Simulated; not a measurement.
# Stress against strain in SnTe

```
CELL_PARAMETERS angstrom
0.00000 3.15650 3.15650
3.15650 0.00000 3.15650
3.15650 3.15650 0.00000
ATOMIC_POSITIONS crystal
Sn 0.00000 0.00000 0.00000
Te 0.50000 0.50000 0.50000
```

Atom numbers follow the list: Sn1, Te2.

The cell is COD entry 9008726, as deposited and not checked against the literature; nothing was relaxed.

Spin–orbit coupling is left out, though it moves levels of the heavy atoms by tenths of an eV or more.

All numbers below come from an electronic-structure code, DFT, PBE, all-electron LAPW, scalar-relativistic.

Settings: a Γ-centred 11×11×11 k mesh, Fermi–Dirac smearing of 0.08 eV, basis error target 0.25 meV/atom, no spin polarisation.

The strain is applied along the Cartesian axes of the cell as listed (γ is the engineering shear, twice εxy = εyz = εzx). Fractional coordinates are held (clamped ions).

σ is the change of stress from the unstrained cell, whose pressure is 2.03 GPa (positive in compression); in σ tension is positive, so slopes are stress–strain coefficients at that pressure.

Only quantities that a quadratic follows smoothly over the whole series are listed; rougher ones are left out.

```
      γ  σxy (GPa)
-0.0300      -0.44
-0.0200      -0.30
-0.0100      -0.16
 0.0000       0.00
 0.0200       0.31
 0.0300       0.47
```

Fit the series and read off the stiffness at zero strain.

Least-squares fits y = p0 + p1 x + p2 x² to the rows give σxy (GPa): p1 = 15.2, p2 = 21. So C44 (clamped ions) = 15 GPa.

One run, at γ = 0.0100, is withheld. Predict its row.

The fits give 0.15; the run gave 0.16.

Time and hardware: 7 timed runs behind this (inputs of 2 atoms) took 46 to 62 s of wall time each (median 52 s), on one thread of Arm Neoverse V1 or Intel Xeon Platinum 8259CL (Skylake/Cascade Lake). Launch command of the longest: `dft run input.yaml --threads 1 --pin off --max-ram 3072MiB --backend cpu --events-out ev --progress --plain --runs-dir out`. The hosts were shared, so the times are rough. The program was a development build.
